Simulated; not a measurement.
Run this with the DFT code, driven from Python and show what comes out.

`yb2inpd2_convert.py`:
```python
# -*- coding: utf-8 -*-
"""Write the input file for Yb2InPd2 without running it."""

import dft

cell = (
    dft.Lattice.of([7.462263, 0.0, 0.0], [0.0, 7.462263, 0.0], [0.0, 0.0, 3.995773])
    .atom("Yb", [0.332879, 0.832879, 0.5])
    .atom("Yb", [0.832879, 0.667121, 0.5])
    .atom("Yb", [0.167121, 0.332879, 0.5])
    .atom("Yb", [0.667121, 0.167121, 0.5])
    .atom("In", [0.0, 0.0, 0.0])
    .atom("In", [0.5, 0.5, 0.0])
    .atom("Pd", [0.365475, 0.134525, 0.0])
    .atom("Pd", [0.865475, 0.365475, 0.0])
    .atom("Pd", [0.134525, 0.634525, 0.0])
    .atom("Pd", [0.634525, 0.865475, 0.0])
)

model = cell.calculation()
model = model.functional("r2scan")
model = model.kpoints(3, 3, 6)
model = model.occupations("fermi_dirac", width=0.1).optics(broadening_width=0.1)
print(model.to_yaml())
```

```console
$ python yb2inpd2_convert.py
crystal:
  lattice:
    - [7.462263, 0.0, 0.0]
    - [0.0, 7.462263, 0.0]
    - [0.0, 0.0, 3.995773]
  atoms:
    - { symbol: Yb, position: [0.332879, 0.832879, 0.5] }
    - { symbol: Yb, position: [0.832879, 0.667121, 0.5] }
    - { symbol: Yb, position: [0.167121, 0.332879, 0.5] }
    - { symbol: Yb, position: [0.667121, 0.167121, 0.5] }
    - { symbol: In, position: [0.0, 0.0, 0.0] }
    - { symbol: In, position: [0.5, 0.5, 0.0] }
    - { symbol: Pd, position: [0.365475, 0.134525, 0.0] }
    - { symbol: Pd, position: [0.865475, 0.365475, 0.0] }
    - { symbol: Pd, position: [0.134525, 0.634525, 0.0] }
    - { symbol: Pd, position: [0.634525, 0.865475, 0.0] }
kpoints:
  mp_grid:
    grid: [3, 3, 6]
hamiltonian:
  xc: r2scan
scf:
  occupations:
    method: fermi_dirac
    width: 0.1
output:
  optics:
    sigma: 0.1
```

The input is only written out: it wasn't run, and its settings aren't tested. The structure comes from a database and needn't be a stable phase.

(A comment or docstring line of the script was reworded after the run, the code is as it ran.)

Run time: the run behind this (10 atoms in its input) took 0.6 s of wall time on one thread of Intel Xeon Platinum 8375C (Ice Lake). The host was shared, so the time is rough. The program was a development build.
